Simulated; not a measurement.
A sound run on GdSi2 (P6/mmm), total moment held at 8.64 μB (DFT, LDA, PAW with the program's default frozen-core files, scalar-relativistic):

```yaml
crystal:
  lattice:
    - [4.0593057695, 0.0, 0.0]
    - [-2.0296528848, 3.5154619181, 0.0]
    - [0.0, 0.0, 4.07149625]
  atoms:
    - { symbol: Gd, position: [0.0, 0.0, 0.0], spin: 8.64 }
    - { symbol: Si, position: [0.6666666667, 0.3333333333, 0.5] }
    - { symbol: Si, position: [0.3333333333, 0.6666666667, 0.5] }
magnetization:
  spin_polarized: true
  initial_magnetization: 8.64
  spin_locking: { lock_magnetization: hard }
kpoints:
  mp_grid: { grid: [8, 8, 7] }
scf:
  occupations: { method: fermi_dirac, width: 0.05 }
hamiltonian:
  xc: lda
  pseudopotentials: { kind: paw }
output:
  forces: true
  stress: true
  eigenvalues: true
```

It converged in 11 iterations. Site moments (μB): Gd1 7.34, Si2 0.18, Si3 0.18. Cell moment 8.64 μB. Pressure -1.76 GPa.

The input is then changed, output keys apart:

```diff
-    - { symbol: Gd, position: [0.0, 0.0, 0.0], spin: 8.64 }
-    - { symbol: Si, position: [0.6666666667, 0.3333333333, 0.5] }
-    - { symbol: Si, position: [0.3333333333, 0.6666666667, 0.5] }
+    - { symbol: Gd, position: [0.0, 0.0, 0.0], spin: 0.2 }
+    - { symbol: Si, position: [0.6666666667, 0.3333333333, 0.5], spin: 0.2 }
+    - { symbol: Si, position: [0.3333333333, 0.6666666667, 0.5], spin: 0.2 }
-  initial_magnetization: 8.64
-  spin_locking: { lock_magnetization: hard }
+  mixing: { preconditioner: kerker_dos }
+  hubbard: { sites: [{ species: Gd, l: f, u_eff: 6.0 }], double_counting: amf }
```

Q: How does the run end?

A: The calculation finished and met its thresholds. Free energy -10346.0894 eV against -10345.2312 eV (not comparable, since the functional, the files or the filling changed), cell moment 6.61 μB, pressure -4.70 GPa.
```
Gd: projections on atomic orbitals take those of the free atom [Kr 4d10] 4f7 5s2 5p6 5d1 6s2, of charge +0.00 (hamiltonian.pseudopotentials.projection_atoms); the dataset's partial waves leave at most 2.5e-4 of an orbital's norm unspanned inside its sphere
Si: projections on atomic orbitals take those of the free atom [Ne] 3s2 3p2, of charge +0.00 (hamiltonian.pseudopotentials.projection_atoms); the dataset's partial waves leave at most 6.1e-8 of an orbital's norm unspanned inside its sphere
band count auto-derived: 20, from the close of a first SCF at 18 (N_el = 26.0; filled up to band 13; 18 by the electrons, moments and atoms)
Engine: dft
Pseudopotentials: kind: paw
Pseudopotential: Gd, paw, valence charge 18, recommended cutoff 420 eV (normal), Gd.paw
Pseudopotential: Si, paw, valence charge 4, recommended cutoff 420 eV (normal), Si.paw
Functional definition: SPW92
  exchange = slater_x
  correlation = pw_c
Crystal: 3 atoms, lattice volume = 58.102 Å³
Basis set: ecut = 420 eV, 1141 PW (Γ)
Bands: 18, of which v1, the nominal top of the filled ones, is band 13 counted from 1 (12 counted from 0)
Symmetry: 24 space group operations
Space group: P6/mmm (ITA 191), of the structure as read, at distance tolerance 3.9e-5 Å
Magnetic group: BNS 191.233 (UNI 1463), of the structure as read, at distance tolerance 3.9e-5 Å
k-points: 40 of 448
Non-local potential: Gd, projectors of the file, l = 0: 3, l = 1: 2, l = 2: 2, l = 3: 3
Non-local potential: Si, projectors of the file, l = 0: 2, l = 1: 2, l = 2: 2
PAW form: soft (Blöchl's): semilocal exchange-correlation on the pseudo side does not see the compensation charge
PAW frozen core: Gd, regenerated for the run's functional, and the local potential with it (the file was generated under x = pbe(κ = 0.804, μ = 0.2195149727645171), c = pbe(β = 0.06672455060314922))
PAW frozen core: Si, regenerated for the run's functional, and the local potential with it (the file was generated under x = pbe(κ = 0.804, μ = 0.2195149727645171), c = pbe(β = 0.06672455060314922))
PAW one-centre angular grid: Gd, 590 points (default); XC on 64 Gauss nodes
PAW one-centre angular grid: Si, 110 points (default); XC on 64 Gauss nodes
[...]
  E_vhub       = -0.034951  (the Hubbard potential's part of the band-sum identity)
  E_paw        = -7220.808559  (= ΣΔE_a)
  E_vpaw       = -118.142973  (= ΣTr[D̂ρ^β])
  E_aug_tail   = 0.000011  (compensation charges beyond the density's cutoff)
  E_ewald      = -2293.402826
  E_core_change = 1.447695  (= ΣΔE_core)
  E_smearing   = -0.022388  (= −TS)
  E_closure    = -0.000000  (closes the sum)
  Σ components = -10346.089414   (vs F -10346.089414, Δ=0.00e0)
DFT+U double counting: amf (around mean field; hamiltonian.hubbard.double_counting)
--- Forces (eV/Å), atoms counted from 1 ---
  atom   1  Gd     0.00000000    -0.00000000     0.00000000
  atom   2  Si     0.00000000    -0.00000000     0.00000000
  atom   3  Si    -0.00000000     0.00000000     0.00000000
  max |Σ_I F_I| component: 1.11e-16 eV/Å
--- Stress (GPa, compression-positive) ---
       -4.078769       0.000000       0.000000
        0.000000      -4.078769       0.000000
        0.000000       0.000000      -5.947887
  P = ⅓ Tr σ = -4.7018 GPa (-47.018 kbar)
--- Band table (eV; the first three rows and the last of 80) ---
  [... 4 further k-point lines left out ...]
Occupation matrices written to <dir>
```

Of two timed runs behind this (inputs of 3 atoms), the shorter needed 2.5 s of wall time and the longer 5.2 s, on 2 threads of Intel Xeon 6975P-C (Granite Rapids). Launch command: `dft run input.yaml --threads 2 --pin off --max-ram 6144MiB --backend cpu --events-out ev --progress --plain --runs-dir out`. The hosts were shared, so the times are rough. The program was a development build.
